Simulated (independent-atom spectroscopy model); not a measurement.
Peak areas are calculated for a homogeneous solid (computed cross sections, dipole angular factors, TPP-2M paths, tabulated binding energies of the elements, no chemical shifts). The TPP-2M gap parameter is set to 0, which shortens the paths if the solid is an insulator. At this photon energy non-dipole terms are ignored and TPP-2M is extrapolated. Listed are full shells bound by more than 14 eV, with kinetic energy above 150 eV and area above 1 % of the strongest (a doublet is listed only if both partners pass the cuts on binding and kinetic energy, and then whole if its stronger partner passes 1 %); Auger lines and the 2s levels of N, O and F are left out, and shallow levels are bands in real solids. Conditions: photon energy 2984.3 eV, 54.7° between source and analyser; density 2.932 g/cm³.

Question: Which composition gives this spectrum?

| binding energy (eV) | relative intensity |
| --- | --- |
| 30.5 | 1.4 |
| 49.3 | 2.5 |
| 63.5 | 6.0 |
| 88.6 | 8.4 |
| 188.0 | 4.8 |
| 532.0 | 88.2 |
| 1070.8 | 81.1 |
| 1303.0 | 100.0 |

In this model the signal per atom, relative to the largest, is 0.811 for the peak at 1070.8, 1.00 for the peak at 1303.0, 0.0477 for the peak at 188.0, 0.294 for the peak at 532.0.

A. Na₂Mg₂BO
B. NaMgBO₃
C. Na₂MgB₂O₂
D. Na₂MgB₂O

Answer: B. Assignments: 30.5 Na 2p, 49.3 Mg 2p, 63.5 Na 2s, 88.6 Mg 2s, 188.0 B 1s, 532.0 O 1s, 1070.8 Na 1s, 1303.0 Mg 1s. Intensity over signal per atom gives Na 81.1/0.811 ≈ 100, Mg 100.0/1.00 ≈ 100, B 4.8/0.0477 ≈ 100, O 88.2/0.294 ≈ 300, in the ratio 1 : 1 : 1 : 3.
